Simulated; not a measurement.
# Property card for CaPd2

Computed with DFT PBE, scalar-relativistic, plane waves, PAW.

Plane waves to 420 eV, a k mesh through Γ of 8×8×8 on the computed 6-atom cell and Gaussian smearing (0.10 eV); no spin polarisation.

The structure is relaxed at this level of theory with its symmetry kept. Whether it is the stable form of this composition wasn't checked.

Symmetry: Fd-3m, No. 227, cubic system. The conventional cell has a = 7.740 Å, b = 7.740 Å, c = 7.740 Å, α = 90.00°, β = 90.00°, γ = 90.00°. Ca (site symmetry -43m) is surrounded by 12 Pd at 3.21 Å and 4 Ca at 3.35 Å. Pd (site symmetry -3m) has 6 Pd at 2.74 Å as nearest neighbours.

```json
{"Volume per atom": "19.32 Å³", "Formation energy from the elements' standard states (uncorrected)": "-0.698 eV/atom", "Kohn–Sham band gap": "none (metal)", "Density of states at the Fermi level": "4.63 states/eV per cell", "Bader charges (e)": "Ca (2 in the cell) 1.33, Pd (4 in the cell) -0.67"}
```

Run times: 3 timed runs behind this took 4 to 70 s of wall time each, on one thread (processor not recorded). Of these: PBE single point, 70 s. The program was a development build.
